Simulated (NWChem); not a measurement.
**doublet [C2H4O2]−: levels of theory compared**

Wanted: a comparison of 4 runs (UHF/STO-3G, UHF/3-21G, UB3LYP/6-31G*) of doublet [C2H4O2]−. 

Program for the calculation: NWChem 7.3.0.

69 further runs of the same task are left out: 69 set aside as unsound or not needed.

**Experimental background.**

Acetic acid, CH₃COOH: gas-phase and matrix-isolation measurements

Gas-phase ¹H NMR gives both a property of the single molecule and the energetics of its pairing. In the monomer the OH proton resonates 3.76 ppm from the CH₃ protons, a difference obtained by extrapolating vapour data at 423 K to zero pressure [1]. A global fit to shifts measured between 25 and 100 °C gives, per mole of cyclic dimer formed, an enthalpy of −15.4 ± 0.5 kcal/mol and an entropy of −36.6 ± 1.5 cal/(mol K) at 1 atm; the fit is worse at lower temperature [1].

Earlier infrared, vapour-density and thermal-conductivity work, quoted in the same paper, puts the dimerisation enthalpy at about −15 kcal/mol [1], in agreement with the NMR result.

Infrared spectroscopy of acetic acid in solid xenon at 10 K shows a narrow band at 3535 cm⁻¹, assigned to the O–H stretch of isolated molecules, with DFT simulations aiding the band identification [2]. Anharmonicity places this fundamental below the harmonic frequency by roughly 200 cm⁻¹.

The vacuum-ultraviolet absorption spectrum of the gas has a band maximum near 148.5 nm, a value quoted from earlier work [2]. This is not an adiabatic excitation energy.

Gas-phase ion energetics, also quoted from earlier work, give a first ionisation energy of 10.62 ± 0.02 eV and a proton affinity of 783 ± 1 kJ/mol, the latter for protonation at the carbonyl oxygen [3].

Sources

[1] "Dimerization of Acetic Acid in the Gas Phase—NMR Experiments and Quantum-Chemical Calculations" (2020, doi:10.3390/molecules25092150)
[2] "UV-photoprocessing of acetic acid (CH3COOH)-bearing interstellar ice analogs" (2023, arXiv:2312.01845)
[3] "Proton affinities and ion enthalpies" (2017, doi:10.1177/1469066717728451)

The runs below aren't set against these values.

**1. The molecule**

The species is [C2H4O2]− (8 atoms), meant as a doublet with charge -1. As SMILES of the parent species, `CC(=O)O`. The coordinates come from a PBE0-D4/def2-TZVP relaxation. That shape belongs to the parent species and isn't relaxed for this state.

Bond lengths: C1–C2 1.495 Å, C2–O3 1.200 Å, C2–O4 1.346 Å, C1–H5 1.092 Å, C1–H6 1.092 Å, C1–H7 1.087 Å, O4–H8 0.968 Å. Angles: C1–C2–O3 126.0°, C1–C2–O4 111.6°, O3–C2–O4 122.4°, C2–C1–H5 109.8°, C2–C1–H6 109.8°, C2–C1–H7 109.6°, C2–O4–H8 106.4°, H5–C1–H6 107.3°, H5–C1–H7 110.2°, H6–C1–H7 110.2°.

**2. A single-point energy at UHF/STO-3G (run 1)**

Contents of struct.nw:

```
start struct
title "C2H4O2"
memory total 2200 mb
charge -1

geometry units angstrom noautosym nocenter noautoz
 C       -0.014500       0.930100      -0.238800
 C        0.292500      -0.474400       0.172400
 O        1.373300      -0.900900       0.472400
 O       -0.812400      -1.243900       0.171800
 H       -0.453400       0.934500      -1.238300
 H       -0.751800       1.361000       0.441100
 H        0.897000       1.521400      -0.227000
 H       -0.530700      -2.127900       0.446200
end

basis spherical bse
 * library STO-3G
end

scf
 nopen 1
 uhf
 thresh 1e-08
 maxiter 80
 print low
end

task scf energy
```

The run is started by

```
$ nwchem struct.nw > struct.out
```

What it wrote:

```text
[...]
  functions       =    24
[...]
  wavefunction    = UHF
[...]
         Total SCF energy =   -224.527677150708
      One electron energy =   -561.971537742795
      Two electron energy =    215.748595155105
 Nuclear repulsion energy =    121.695265436982
                       Sz =      0.5000
                 Sz(Sz+1) =      0.7500
                      S^2 =      0.7542
[...]
```

Wall time 1.3 s (1 thread of AMD EPYC 9R45 (Zen 5), shared host); peak memory 0.1 GiB.

**3. A single-point energy at UHF/3-21G (run 2)**

Contents of calc.nw:

```
start calc
memory stack 880 mb heap 220 mb global 1100 mb
charge -1
geometry units au noautosym nocenter noautoz
  C   -0.02740103   1.75763427  -0.45126660
  C    0.55274489  -0.89648607   0.32578878
  O    2.59516089  -1.70245427   0.89270662
  O   -1.53521350  -2.35063033   0.32465495
  H   -0.85680182   1.76594906  -2.34004786
  H   -1.42069610   2.57191726   0.83355819
  H    1.69508433   2.87502933  -0.42896783
  H   -1.00287765  -4.02114822   0.84319580
end
basis spherical bse
  * library 3-21G
end
scf
  doublet
  uhf
  thresh 1e-08
  maxiter 80
  noprint "final vectors analysis"
end
task scf energy
```

The run is started by

```
$ nwchem calc.nw > calc.out
```

What it wrote:

```text
[...]
  functions       =    44
[...]
  wavefunction    = UHF
[...]
         Total SCF energy =   -226.387406219150
      One electron energy =   -560.487417918078
      Two electron energy =    212.404755086946
 Nuclear repulsion energy =    121.695256611981
                       Sz =      0.5000
                 Sz(Sz+1) =      0.7500
                      S^2 =      0.7616
[...]
```

Run time: 1.5 s. Hardware: 1 thread of AMD EPYC 9R45 (Zen 5), shared host; peak memory 0.099 GiB.

Run 3 isn't shown in full; the table further down has it.

**4. The energy at UB3LYP/6-31G(d) (Cartesian functions) (run 4)**

Contents of run.py:

```python
from ase import Atoms
from ase.calculators.nwchem import NWChem

molecule = Atoms('CCOOHHHH', positions=[
    [-0.014500, 0.930100, -0.238800],
    [0.292500, -0.474400, 0.172400],
    [1.373300, -0.900900, 0.472400],
    [-0.812400, -1.243900, 0.171800],
    [-0.453400, 0.934500, -1.238300],
    [-0.751800, 1.361000, 0.441100],
    [0.897000, 1.521400, -0.227000],
    [-0.530700, -2.127900, 0.446200],
])

calc = NWChem(
    label='c2h4o2',
    theory='dft',
    memory='2200 mb',
    basis='6-31G*',
    charge=-1,
    dft={'xc': 'b3lyp', 'mult': '2', 'grid': 'xfine', 'convergence': 'energy 1e-08', 'iterations': '100', 'mulliken': None},
    task='energy',
)
molecule.calc = calc

e = molecule.get_potential_energy()
print(f"E = {e:.6f} eV")
```

The run is started by

```
$ export ASE_NWCHEM_COMMAND="nwchem PREFIX.nwi > PREFIX.nwo"
$ python run.py
```

What it wrote:

```text
E = -6230.409971 eV
```

The calculator wrote c2h4o2.nwi:

```
title "c2h4o2"

permanent_dir c2h4o2

scratch_dir c2h4o2

start c2h4o2

geometry units angstrom nocenter noautosym noautoz
  C  -1.4500000000000001e-02 9.3010000000000004e-01 -2.3880000000000001e-01
  C  2.9249999999999998e-01 -4.7439999999999999e-01 1.7240000000000000e-01
  O  1.3733000000000000e+00 -9.0090000000000003e-01 4.7239999999999999e-01
  O  -8.1240000000000001e-01 -1.2439000000000000e+00 1.7180000000000001e-01
  H  -4.5340000000000003e-01 9.3450000000000000e-01 -1.2383000000000000e+00
  H  -7.5180000000000002e-01 1.3610000000000000e+00 4.4109999999999999e-01
  H  8.9700000000000002e-01 1.5214000000000001e+00 -2.2700000000000001e-01
  H  -5.3069999999999995e-01 -2.1278999999999999e+00 4.4619999999999999e-01
end

charge -1

memory 2200 mb

basis noprint
   * library 6-31G*
end

dft
  xc b3lyp
  mult 2
  grid xfine
  convergence energy 1e-08
  iterations 100
  mulliken
end

task dft energy
```

c2h4o2.nwo:

```text
Northwest Computational Chemistry Package (NWChem) 7.3.0
             --------------------------------------------------------

           Job information
           ---------------

    nwchem branch   = 7.3.0
    use scalapack   = T
    input           = c2h4o2.nwi
    prefix          = c2h4o2.
    data base       = c2h4o2/c2h4o2.db
    status          = startup
    nproc           =        1

           Memory information
           ------------------

[... 5 lines left out ...]
    hardfail = no
[... 38 lines left out ...]
            Nuclear Dipole moment (a.u.)
[... 84 lines left out ...]
          Convergence on density requested:  1.00D-05
[... 27 lines left out ...]
          Convergence aids based upon iterative change in
[... 31 lines left out ...]
 2-e energy   =     212.568410
[... 65 lines left out ...]
           Coulomb energy =      241.439437598734
[... 485 lines left out ...]
                     DFT Final Beta Molecular Orbital Analysis
[... 571 lines left out ...]
     Multipole analysis of the density
     ---------------------------------

     L   x y z        total         alpha         beta         nuclear
     -   - - -        -----         -----         ----         -------
     0   0 0 0     -1.000000    -17.000000    -16.000000     32.000000

     1   1 0 0     -0.926391     -5.804818     -5.167924     10.046350
[... 8 lines of this table left out ...]
     2   0 0 2    -20.508511    -19.585222    -17.066210     16.142920

 Task  times  cpu:       22.7s     wall:       22.7s
 Total times  cpu:       22.7s     wall:       22.7s
```

It took 24 s on 1 thread of AMD EPYC 9R45 (Zen 5), shared host; peak memory 0.14 GiB.

**5. Overview of the runs**

```csv
run,level,iteration cap,module,energy (Eh),⟨S²⟩,wall time
1,UHF/STO-3G,80,scf,-224.527677,0.754,1.3 s
2,UHF/3-21G,80,scf,-226.387406,0.762,1.5 s
3,UB3LYP/6-31G* (spherical functions),100,dft,-228.958717,0.753,21 s
4,UB3LYP/6-31G* (Cartesian functions),100,dft,-228.963345,0.753,24 s
```

**6. Outcome**

```
                                 quantity          value
                      run 4: total energy  -228.96335 Eh
run 4: HOMO energy (highest over α and β)        6.00 eV
 run 4: LUMO energy (lowest over α and β)        7.88 eV
                              run 4: ⟨S²⟩          0.753
```

What this shows: In run 4 the HOMO lies above zero, so the outermost electron may be held by the basis alone. In run 1 the basis is minimal, so the values are rough. All runs together took 48 s, the longest 24 s.
